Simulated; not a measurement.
Runs of the program on TaC. Symmetry: Fm-3m, No. 225, cubic system. Conventional cell: a = 4.446 Å, b = 4.446 Å, c = 4.446 Å, α = 90.00°, β = 90.00°, γ = 90.00°. Ta (site symmetry m-3m) has 6 C at 2.22 Å as nearest neighbours. C (site symmetry m-3m) is surrounded by 6 Ta at 2.22 Å.

```csv
task,level,cell,cutoff (eV),smearing,gap on the mesh (eV),pressure (GPa),relaxed volume (Å³/atom)
relaxation of cell and atoms,PBEsol,relaxed,-,fermi-dirac 0.05 eV,-,0.0,10.93
relaxation of cell and atoms,PBEsol+D4,relaxed,-,fermi-dirac 0.05 eV,-,0.0,(a)
single point,PBE,as given,330,gaussian 0.019 eV,none,6.5,-
single point,PBE,as given,330,gaussian 0.03 eV,none,6.5,-
relaxation of cell and atoms,LDA,relaxed,-,fermi-dirac 0.05 eV,-,0.0,10.74
single point,PBE,as given,330,gaussian 0.02 eV,none,6.5,-
```

Alike in all rows: potentials or basis all-electron LAPW, scalar-relativistic; no spin polarisation; k mesh 10 × 10 × 10; basis error allowed 0.001 eV/atom.

Question: Estimate the missing entries.

Answer: (a) 10.85.

A k mesh can miss the band edges, and the runs leave out spin-orbit coupling on Ta.

A gap of «none» marks a metal or a gap under the smearing width.

Wall-clock times with 2 atoms in the input: PBE single point (3 runs), 13 s each; PBEsol cell relaxation, 31 s; PBEsol+D4 cell relaxation, 33 s; LDA cell relaxation, 37 s. They ran on one thread of Arm Neoverse V1. The times give a sense of scale, and aren't a controlled comparison. The hosts were shared, and the program was a development build.
